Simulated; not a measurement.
# How EuZn answers to pressure

```cif
data_structure
_symmetry_space_group_name_H-M 'Pm-3m'
_symmetry_Int_Tables_number 221
_cell_length_a 3.8080
_cell_length_b 3.8080
_cell_length_c 3.8080
_cell_angle_alpha 90.000
_cell_angle_beta 90.000
_cell_angle_gamma 90.000
_cell_volume 55.22
loop_
_atom_site_label
_atom_site_type_symbol
_atom_site_symmetry_multiplicity
_atom_site_Wyckoff_symbol
_atom_site_fract_x
_atom_site_fract_y
_atom_site_fract_z
_atom_site_occupancy
Eu1 Eu 1 a 0.00000 0.00000 0.00000 1
Zn1 Zn 1 b 0.50000 0.50000 0.50000 1
```

The runs use the primitive cell with vectors (3.808, 0.000, 0.000), (0.000, 3.808, 0.000), (0.000, 0.000, 3.808) Å, to which the k mesh refers.

The cell is COD entry 1524569, as deposited and not checked against the literature; nothing was relaxed.

Where the f shell is localised, expect the real compound to differ from this run without U.

The magnetic state is the one reached from the start moments; no search over orders was made, so it needn't be the ground state.

No spin–orbit coupling, which matters for the heavy atoms here.

Level of theory: DFT, PBE, all-electron LAPW, scalar-relativistic.

Numerical set-up: a Γ-centred 10×10×10 k mesh, Fermi–Dirac smearing of 0.05 eV, basis error target 1 meV/atom, spin-polarised from start moments Eu1 7 μB.

The cell is scaled evenly with fractional coordinates held.

```tsv
V/V(cell)	P (GPa)	cell moment (μB)
0.9405	0.49	6.988
0.9800	-0.87	7.003
1.0000	-1.44	7.009
1.0200	-1.96	7.016
```

Problem. From the rows at 0.9800 and 1.0200, what is the bulk modulus at the cell's volume?

Solution. B = −ΔP/Δln V = −[(-1.96) − (-0.87)]/0.04001 = 27.2 GPa. This is the modulus at -1.44 GPa, not at zero pressure.

Problem. How does the moment scale with volume?

Solution. dln M/dln V = ln(7.016/7.003)/0.04001 = 0.05: the moment hardly moves, as with a saturated or integer moment.

Problem. Predict the row at V/V(cell) = 1.0600. How far is a linear estimate of P off?

Solution. P = -2.82 GPa, moment 7.031 μB. The linear estimate P(cell) − B ln(V/V(cell)) = -3.02 GPa misses by 0.20 GPa, since the modulus falls on expansion.

Run times: 5 timed runs behind this (inputs of 2 atoms) took 57 to 70 s of wall time each (median 59 s), on one thread (processor not recorded). The program was a development build.
